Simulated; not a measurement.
# GaAs: a single-point run

Wanted: a converged single-point run for GaAs, and a check of what comes out. The structure is shown as the input types it.

Computed with an electronic-structure code (density functional or hybrid calculation with the settings of its input, plane waves (as first typed), unless a step's input says otherwise).

5 further runs of the same task are left out: 2 for a known fault of the program, 3 that didn't finish.

## Step 1: The structure to begin with

The structure is cubic, space group F-43m (No. 216). Conventional cell: a = 5.666 Å, b = 5.666 Å, c = 5.666 Å, α = 90.00°, β = 90.00°, γ = 90.00°. Ga (site symmetry -43m) is surrounded by 4 As at 2.45 Å. Around As (site symmetry -43m) lie 4 Ga at 2.45 Å.

Coordinates:

```cif
data_structure
_symmetry_space_group_name_H-M 'F-43m'
_symmetry_Int_Tables_number 216
_cell_length_a 5.6662
_cell_length_b 5.6662
_cell_length_c 5.6662
_cell_angle_alpha 90.000
_cell_angle_beta 90.000
_cell_angle_gamma 90.000
_cell_volume 181.91
loop_
_atom_site_label
_atom_site_type_symbol
_atom_site_symmetry_multiplicity
_atom_site_Wyckoff_symbol
_atom_site_fract_x
_atom_site_fract_y
_atom_site_fract_z
_atom_site_occupancy
Ga1 Ga 4 a 0.00000 0.00000 0.00000 1
As1 As 4 d 0.25000 0.25000 0.75000 1
```

## Step 2: The calculation

File input.yaml:

```yaml
crystal:
  lattice:
    - [0.0, 2.833083191, 2.833083191]
    - [2.833083191, 0.0, 2.833083191]
    - [2.833083191, 2.833083191, 0.0]
  atoms:
    - { symbol: Ga, position: [0.0, 0.0, 0.0] }
    - { symbol: As, position: [0.25, 0.25, 0.25] }
kpoints:
  mp_grid: { grid: [6, 6, 6] }
hamiltonian:
  xc: pbesol
scf:
  occupations: { method: fixed }
  n_extra_bands: 4
  max_iter: 85
output:
  forces: true
  stress: true
  eigenvalues: true
basis:
  ecutwfc: 160
```

Started as:

```bash
$ dft run input.yaml --threads 4 --pin off --max-ram 3686MiB --backend cpu --events-out ev --progress --plain --runs-dir out
```

Q: Will this input give a usable result? If not, why, and what should change?

This run ends as converged, with warnings (cutoff below recommended, unresolved pair at count). Its log warns: «basis.ecutwfc = 160 eV is below the records' recommended 420 eV ...»

Look at the input: basis.ecutwfc is 160. With so few plane waves the basis is incomplete by a wide margin. The potentials' recommended cutoff is 420 eV.

To check: delete basis.ecutwfc (the default then holds).

Of two timed runs behind this (inputs of 2 atoms), the shorter needed 0.62 s of wall time and the longer 1.1 s, on 4 threads of Arm Neoverse N1. For example: PBEsol single point, 1.1 s. The hosts were shared with other jobs. The program was a development build.
